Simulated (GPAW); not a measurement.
Set up this calculation in GPAW 26.7.0, as an ASE script.

```yaml
Task: relaxation of cell and atoms
Functional: BLYP
Dispersion: D4
Potentials_or_basis: PAW data sets generated in the run's folder for this functional
Cutoff: 600 eV
Basis: pw
k_mesh: 11 × 11 × 11
Occupations: fermi-dirac, width 0.05 eV
Spin: no spin polarisation
Eigensolver: davidson
Maxiter: 150
Optimizer: BFGS
Fmax: 0.05 eV/Å
Max_steps: 40
Convergence: density=1e-05 forces=0.0001
```

The structure of Ta lies in POSCAR:

```
Ta
1.0
   -1.6512800000      1.6512800000      1.6512800000
    1.6512800000     -1.6512800000      1.6512800000
    1.6512800000      1.6512800000     -1.6512800000
Ta
1
Direct
    0.0000000000      0.0000000000      0.0000000000
```

These files were run (other wordings do the same):

run.py

```python
from ase.calculators.mixing import SumCalculator
from ase.filters import FrechetCellFilter
from ase.io import read, write
from ase.optimize import BFGS
from dftd4.ase import DFTD4
from gpaw import GPAW, PW, setup_paths

setup_paths.insert(0, '.')

atoms = read('POSCAR')

calc = GPAW(mode=PW(600),
            xc='BLYP',
            kpts={'size': (11, 11, 11), 'gamma': True},
            occupations={'name': 'fermi-dirac', 'width': 0.05},
            nbands=15,
            convergence={'density': 1e-05, 'forces': 0.0001},
            eigensolver='davidson',
            maxiter=150,
            txt='gpaw.txt')
atoms.calc = SumCalculator([calc, DFTD4(method='blyp')])
opt = BFGS(FrechetCellFilter(atoms), trajectory='relax.traj', logfile='-')
done = opt.run(fmax=0.05, steps=40)
calc.write('gs.gpw')
write('result.traj', atoms)
print('Converged:', done)
print('Cell:', atoms.cell.cellpar().round(4))
print('Volume:', round(atoms.get_volume(), 4))
print(atoms.get_scaled_positions().round(5))
```

Potentials or basis: PAW data sets generated in the run's folder for this functional, pw.

Command:

```bash
$ gpaw-setup -f BLYP Ta
$ OMP_NUM_THREADS=1 python run.py
```

Results of the run:

| Quantity | Value |
| --- | --- |
| Relaxed volume | 18.29 Å³/atom |
| Relaxed cell | a = 2.875 Å, b = 2.875 Å, c = 2.875 Å, α = 109.47°, β = 109.47°, γ = 109.47° |
| Space group after relaxing (to 0.05 Å) | Im-3m (No. 229) |
| Energy gained by relaxing | 2.8 meV/atom |
| Ionic steps | 2 |
| Pressure after relaxing | 0.1 GPa |
| Band gap on the k mesh | none (metal or under the smearing width) |
| Dispersion energy per atom | -0.575 eV |

Caveat: the real-space grid changes only in steps as the cell moves; pairwise dispersion overbinds metals, which lowers pressure and volume.

It took 29 s on 1 thread of Arm Neoverse V1 (shared host), peak memory 0.15 GiB.
